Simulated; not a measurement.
# Computed properties of Sb2Au

```
Sb Au
1.0
     0.00000    3.32800    3.32800
     3.32800    0.00000    3.32800
     3.32800    3.32800    0.00000
Sb Au
2 1
Cartesian
  1.6640 1.6640 1.6640
  4.9920 4.9920 4.9920
  0.0000 0.0000 0.0000
```

Atoms are numbered in the order listed.

The geometry is COD entry 9009002, unchecked; take it as a test cell.

Spin–orbit coupling is left out, though it moves levels of the heavy atoms by tenths of an eV or more.

Methods: DFT, PBE, all-electron LAPW, scalar-relativistic; DFT, PBE, PAW with the program's default frozen-core files, scalar-relativistic.

For LAPW: a Γ-centred 9×9×9 k mesh, Fermi–Dirac smearing of 0.08 eV, basis error target 1 meV/atom, no spin polarisation. PAW takes a cutoff of 420 eV at this cell. The runs share mesh, smearing and spin set-up. Values come from LAPW unless marked.

| Item | Value |
| --- | --- |
| Pressure at this cell | 9.21 GPa |
| Band gap | none: with an odd electron count and no spin polarisation the bands can't all be full, a metal in this set-up (spin order or a larger cell could open a gap) |
| Density of states at the Fermi level (0.2 eV bin) | 1.12 states/eV per cell |
| Löwdin charges (with 0.26 e of the cell spilling out of the atomic basis, so their sizes and signs hang on that basis) | Sb1 -0.15, Au3 0.57 e |
| Bader charges (from the PAW run) | Sb1 +0.35, Au3 -0.70 e |
| Volume per atom | 24.57 Å³ |

Time and hardware: of two timed runs behind this (inputs of 3 atoms), the shorter took 20 s of wall time and the longer 69 s, on one thread of Arm Neoverse V2. Launch command: `dft run input.yaml --threads 1 --pin off --max-ram 4096MiB --backend cpu --events-out ev --progress --plain --runs-dir out`. The hosts were shared with other jobs. The program was a development build.
